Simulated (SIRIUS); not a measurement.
Write the native input for SIRIUS 7.12.0 that does the following.

```yaml
Task: single point
Functional: PBEsol
Potentials_or_basis: PseudoDojo 0.4.1 PBEsol standard (scalar relativistic)
Cutoff: 1152 eV
Density_cutoff: 4606 eV
k_mesh: 10 × 10 × 8
Occupations: fermi-dirac, width 0.05 eV
Spin: no spin polarisation
Libxc_names: "[\"XC_GGA_X_PBE_SOL\", \"XC_GGA_C_PBE_SOL\"]"
Energy_tol: 1e-08 Ha
Density_tol: 1e-06
Mixer: anderson
Mixing_beta: 0.7
Max_scf: 100
Radial_cutoff_for_the_potentials'_integrals: 6.5 bohr
```

TiO:

```
Ti O
1.0
     3.03100    0.00000    0.00000
    -1.51550    2.62492    0.00000
     0.00000    0.00000    3.23770
Ti O
1 1
Direct
  0.66667 0.33333 0.00000
  0.00000 0.00000 0.50000
```

The input as run:

sirius.json

```json
{
  "control": {
    "processing_unit": "cpu",
    "verbosity": 2,
    "num_bands_to_print": 16,
    "print_forces": true,
    "print_stress": true
  },
  "parameters": {
    "electronic_structure_method": "pseudopotential",
    "xc_functionals": ["XC_GGA_X_PBE_SOL", "XC_GGA_C_PBE_SOL"],
    "gk_cutoff": 9.2,
    "pw_cutoff": 18.4,
    "ngridk": [10, 10, 8],
    "shiftk": [0, 0, 0],
    "smearing": "fermi_dirac",
    "smearing_width": 0.0018374661,
    "num_bands": 16,
    "num_mag_dims": 0,
    "num_dft_iter": 100,
    "energy_tol": 1e-08,
    "density_tol": 1e-06
  },
  "iterative_solver": {
    "type": "davidson",
    "min_tolerance": 1e-10
  },
  "mixer": {
    "type": "anderson",
    "beta": 0.7,
    "max_history": 8
  },
  "settings": {
    "tol_ne": 1e-10,
    "pseudo_grid_cutoff": 6.5
  },
  "unit_cell": {
    "lattice_vectors": [
      [5.727759883741, 0.0, 0.0],
      [-2.86387994187, 4.960385566152, 0.0],
      [0.0, 0.0, 6.118366273701]
    ],
    "atom_coordinate_units": "lattice",
    "atom_types": ["Ti", "O"],
    "atom_files": {
      "O": "O.json",
      "Ti": "Ti.json"
    },
    "atoms": {
      "Ti": [
        [0.6666666667, 0.3333333333, 0.0]
      ],
      "O": [
        [0.0, 0.0, 0.5]
      ]
    }
  }
}
```

Potentials or basis: PseudoDojo 0.4.1 PBEsol standard (scalar relativistic).

Run with:

```sh
$ upf_to_json O.upf
$ upf_to_json Ti.upf
$ OMP_NUM_THREADS=1 sirius.scf --input=sirius.json --output=out.json --task=0
```

Results of the run:

```
Pressure               : -40.6 GPa
Band gap on the k mesh : 0.03 eV
```

Caveat: the pressure on the cell as given is tens of GPa.

Wall time 56 s on 1 thread of Intel(R) Xeon(R) Platinum 8375C CPU @ 2.90GHz (Ice Lake), on a shared host, peak memory 0.36 GiB.
